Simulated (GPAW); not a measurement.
Input of a GPAW 26.7.0 run:

The input run.py:

```python
from ase import Atoms
from ase.filters import FrechetCellFilter
from ase.io import write
from ase.optimize import BFGS
from gpaw import GPAW, PW, setup_paths

setup_paths.insert(0, '.')

atoms = Atoms(['Ti', 'Ti', 'Ti', 'Al'],
              cell=[[0.0, 3.231781, 3.231781],
                    [3.231781, 0.0, 3.231781],
                    [3.231781, 3.231781, 0.0]],
              scaled_positions=[[0.0, 0.0, 0.0],
                                [0.25, 0.25, 0.25],
                                [0.75, 0.75, 0.75],
                                [0.5, 0.5, 0.5]],
              pbc=True)

calc = GPAW(mode=PW(600),
            xc='PBEsol',
            kpts={'size': (7, 7, 7), 'gamma': True},
            occupations={'name': 'fermi-dirac', 'width': 0.05},
            nbands=37,
            convergence={'density': 1e-05, 'forces': 0.0001},
            maxiter=150,
            txt='gpaw.txt')
atoms.calc = calc
opt = BFGS(FrechetCellFilter(atoms), trajectory='relax.traj', logfile='-')
done = opt.run(fmax=0.02, steps=60)
calc.write('gs.gpw')
write('result.traj', atoms)
print('Converged:', done)
print('Cell:', atoms.cell.cellpar().round(4))
print('Volume:', round(atoms.get_volume(), 4))
print(atoms.get_scaled_positions().round(5))
```

Potentials or basis: PAW data sets generated in the run's folder for this functional, pw.

Launch:

```sh
$ gpaw-setup -f PBEsol Al Ti
$ OMP_NUM_THREADS=1 python run.py
```

Problem. Predict the relaxed volume.

Solution. 16.13 Å³/atom.

Problem. Predict the space group after relaxing (to 0.05 Å).

Solution. Fm-3m (No. 225).

Problem. Estimate the relaxed cell.

Solution. a = 4.502 Å, b = 4.502 Å, c = 4.502 Å, α = 60.00°, β = 60.00°, γ = 60.00°.

Problem. Estimate the band gap on the k mesh.

Solution. None (metal or under the smearing width).

Final structure:
```
Ti Al
1.0
     0.00000    3.18345    3.18345
     3.18345    0.00000    3.18345
     3.18345    3.18345    0.00000
Ti Al
3 1
Cartesian
  0.0000 0.0000 0.0000
  1.5917 1.5917 1.5917
  4.7752 4.7752 4.7752
  3.1834 3.1834 3.1834
```

Caveat: the real-space grid changes only in steps as the cell moves.

Cost: the PBEsol cell relaxation behind this (4 atoms in its input) took 2.3 min of wall time on one thread of Arm Neoverse V2. The host was shared with other jobs, which can slow a run.
